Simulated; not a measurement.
**Ba2ZnN2: levels and charges under dearer methods**

A database entry relaxed whole under PBEsol at zero pressure (I4/mmm, No. 139):

```
Ba Zn N
1.0
    -2.06192    2.06192    6.39653
     2.06192   -2.06192    6.39653
     2.06192    2.06192   -6.39653
Ba Zn N
2 1 2
Direct
  0.34455 0.34455 0.00000
  0.65545 0.65545 0.00000
  0.00000 0.00000 0.00000
  0.14186 0.14186 0.00000
  0.85814 0.85814 0.00000
```

Its volume is 21.76 Å³ an atom, -3.3 % against the entry's 22.51, a cell as deposited in COD (1995).

Single points on this cell with plane-wave PAW DFT (hybrids 420 eV; fermi-dirac occupations of width 0.020 eV; no moments): HSE06 on a 4×4×4 Γ-centred mesh; PBE0 on a 4×4×4 Γ-centred mesh. A PBEsol run on the same cell placed the band edges, to judge whether these meshes hold them.

Question: What does each level give for gap and charges?

Answer: The runs give:

| level | gap (eV), or kind | pressure (GPa) | Bader charge of Ba (e) | Bader charge of Zn (e) | Bader charge of N (e) |
| --- | --- | --- | --- | --- | --- |
| HSE06 | 1.20 | 2.0 | +1.38 | +0.59 | -1.68 |
| PBE0 | 1.88 | 2.0 | +1.39 | +0.59 | -1.68 |

PBE0 keeps its exact exchange at long range, where HSE06 screens it, and its gap is wider by 0.68 eV on their common mesh. Under PBEsol spin-orbit coupling moves the gap by -0.06 eV, which both lack.

Caveats: the relaxation kept the start's symmetry; HSE06 is read on its mesh and at the zone's corners, PBE0 on its mesh alone; hybrid pressures are good to a few tenths of a GPa; pressure is positive in compression.

Cost: 5 timed runs behind this (inputs of 5 atoms) took 17 s to 1.8 min of wall time each (median 35 s), on 2 threads of AMD EPYC 9R45 (Zen 5). Launch command: `dft run input.yaml --threads 2 --pin off --max-ram 5632MiB --backend cpu --events-out ev --progress --plain --runs-dir out`. The hosts were shared, and the program was a development build.
